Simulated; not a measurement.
LaCoO3: settings compared

Input:

```yaml
crystal:
  lattice:
    - [2.649348, 2.75651, 3.872442]
    - [2.649348, -2.75651, 3.872442]
    - [5.441464, 0.0, 0.0]
  atoms:
    - { symbol: O, position: [0.6932, 0.3068, 0.25] }
    - { symbol: O, position: [0.3068, 0.6932, 0.75] }
    - { symbol: La, position: [0.25019, 0.74981, 0.25] }
    - { symbol: La, position: [0.74981, 0.25019, 0.75] }
    - { symbol: O, position: [0.2625, 0.1961, 0.7948] }
    - { symbol: O, position: [0.8039, 0.7375, 0.7052] }
    - { symbol: O, position: [0.7375, 0.8039, 0.2052] }
    - { symbol: O, position: [0.1961, 0.2625, 0.2948] }
    - { symbol: Co, position: [0.5, 0.0, 0.5] }
    - { symbol: Co, position: [0.0, 0.5, 0.0] }
  symmetry: { tolerance: 0.0003 }
kpoints:
  mp_grid: { grid: [4, 4, 4], shift: [0, 0, 0] }
magnetization:
  spin_polarized: false
scf:
  occupations: { method: fermi_dirac, width: 0.0104 }
hamiltonian:
  pseudopotentials: { kind: paw }
  xc: pbe
basis:
  ecutwfc: 420
output:
  forces: true
  stress: true
  eigenvalues: true
```

The command:

```bash
dft run input.yaml --threads 1 --pin off --max-ram 2560MiB --backend cpu --events-out ev --progress --plain --runs-dir out
```

Origin of the cell: a database entry, scaled a little.

Output of this run (shortened):

```
Pseudopotentials: kind: paw
Pseudopotential: O, paw, valence charge 6, recommended cutoff 420 eV (normal), O.paw
Pseudopotential: La, paw, valence charge 11, recommended cutoff 420 eV (normal), La.paw
Pseudopotential: Co, paw, valence charge 17, recommended cutoff 420 eV (normal), Co.paw
Functional definition: PBE
  exchange = pbe_x(kappa = kappa, mu = beta*pi^2/3)
  correlation = pbe_c(beta = beta)
Crystal: 10 atoms, lattice volume = 116.169 Å³
Basis set: ecut = 420 eV, 2247 PW (Γ), exchange–correlation on 80×80×80 points (8 copies of the dense FFT grid, shifted against one another)
Bands: 56, of which v1, the nominal top of the filled ones, is band 46 counted from 1 (45 counted from 0)
Symmetry: 4 space group operations
Space group: C2/c (ITA 15), of the structure as read, at distance tolerance 1.5e-3 Å
[… 7 lines left out …]
Initial density: superposition of atomic densities (neutral atoms: chi_scale 0, normalization atom), corrected by the library's trained network
Functional: x = pbe(κ = 0.804, μ = 0.219515), c = pbe(β = 0.066725)
SCF iter   1: F=—  HF=-26164.246762 eV  Δρ=1.13e-2  dr2=4.08e-2
SCF iter   2: F=—  HF=-26164.241654 eV  Δρ=5.48e-3  dr2=8.62e-3  defer=105
SCF iter   3: F=—  HF=-26164.241321 eV  Δρ=1.42e-3  dr2=5.58e-4  defer=81
SCF iter   4: F=—  HF=-26164.241167 eV  Δρ=3.58e-4  dr2=4.30e-5  defer=81
SCF iter   5: F=—  HF=-26164.241170 eV  Δρ=1.39e-4  dr2=7.36e-6  defer=81
SCF iter   6: F=—  HF=-26164.241170 eV  Δρ=4.35e-5  dr2=9.12e-7  defer=81
SCF iter   7: F=—  HF=-26164.241170 eV  Δρ=1.26e-5  dr2=1.71e-7  defer=81
SCF iter   8: F=-26164.241170 eV  HF=-26164.241170 eV  Δρ=5.99e-6  dr2=3.19e-8
SCF 1 converged in 8 iterations: F = -26164.241170 eV  dr2 = 3.19e-8
SCF converged after 8 iterations
Free energy (F): -26164.241170 eV
Harris-Foulkes:  -26164.241170 eV  (|F-HF|=1.54e-8)
Internal energy: -26164.240117 eV  (E = F + TS)
E sigma→0 (E₀):  -26164.240643 eV
Entropy (-TS):   -0.001052 eV (-0.105 meV/atom)
Fermi energy:    12.949309 eV
--- Per-component energies (eV) ---
  E_band       = -555.257853
  E_kinetic    = 2327.531616
  E_local      = -10045.709942  (includes V_loc(G=0)·N_el)
  E_nonlocal   = 1389.239439
  E_hartree    = 4172.969873
  E_xc         = -1037.777730
  E_vxc        = -1268.453078  (∫ρ·V_xc dr)
  E_paw        = -14804.435398  (= ΣΔE_a)
  E_vpaw       = -1303.816594  (= ΣTr[D̂ρ^β])
  E_aug_tail   = 0.014487  (compensation charges beyond the density's cutoff)
  E_ewald      = -8166.072463
  E_smearing   = -0.001052  (= −TS)
  Σ components = -26164.241170   (vs F -26164.241170, Δ=0.00e0)
--- Forces (eV/Å), atoms counted from 1 ---
  atom   1  O      0.000000     0.062384     0.000000
  atom   2  O      0.000000    -0.062384     0.000000
  atom   3  La     0.000000     0.067840     0.000000
[… 2 lines left out …]
  atom   6  O     -0.566124    -0.170829     0.395004
  atom   7  O     -0.566124     0.170829     0.395004
  atom   8  O      0.566124     0.170829    -0.395004
  atom   9  Co     0.000000    -0.000000     0.000000
  atom  10  Co     0.000000     0.000000     0.000000
  max |Σ_I F_I| component: 2.78e-17 eV/Å
--- Stress (GPa, compression-positive) ---
       -5.369082       0.000000      -0.143197
        0.000000      -5.650783       0.000000
       -0.143199       0.000000      -6.631870
  P = ⅓ Tr σ = -5.8839 GPa (-58.839 kbar)
```

The same input was run again with these changes:

1. `hamiltonian.hubbard` default → { sites: [{ species: La, l: f, u_eff: 3.0 }], double_counting: fll }; `total_charge` default → -1
2. `scf.occupations.width` 0.0104 → 0.3
3. `hamiltonian.xc` pbe → rpbe
4. `scf.occupations` { method: fermi_dirac, width: 0.0104 } → default; `scf.max_iter` default → 50

```csv
run,end,SCF iterations,P (GPa),max force component (eV/Å),moment (μB),ΔE(σ→0) (meV/atom)
base,converged,8,-5.88,0.566,–,0
1,converged,13,–,0.578,–,–
2,converged,8,-3.42,0.384,–,-2.69
3,converged,8,-1.12,0.593,–,–
4,input refused,0,–,–,–,–
```

Energies are compared only where functional, datasets, charge and starting cell are the same.

Not properties of the system: run 2 (too coarse or loose: `scf.occupations.width` = 0.3).

Caveats of the base run: no spin polarisation, so a magnetic state may lie lower; no spin-orbit coupling, though heavy elements are present; the k mesh is coarse if the cell is a metal.

Run 1: charged cell with a uniform background, whose pressure depends on convention.
Run 2: wide smearing.
Run 3: forces of this functional can be a tenth off on datasets made under PBE.

The base run ran for 12 s on 1 thread of Intel(R) Xeon(R) Platinum 8375C CPU @ 2.90GHz (Ice Lake), on a shared host, peak memory 0.51 GiB, from the program's own first density.
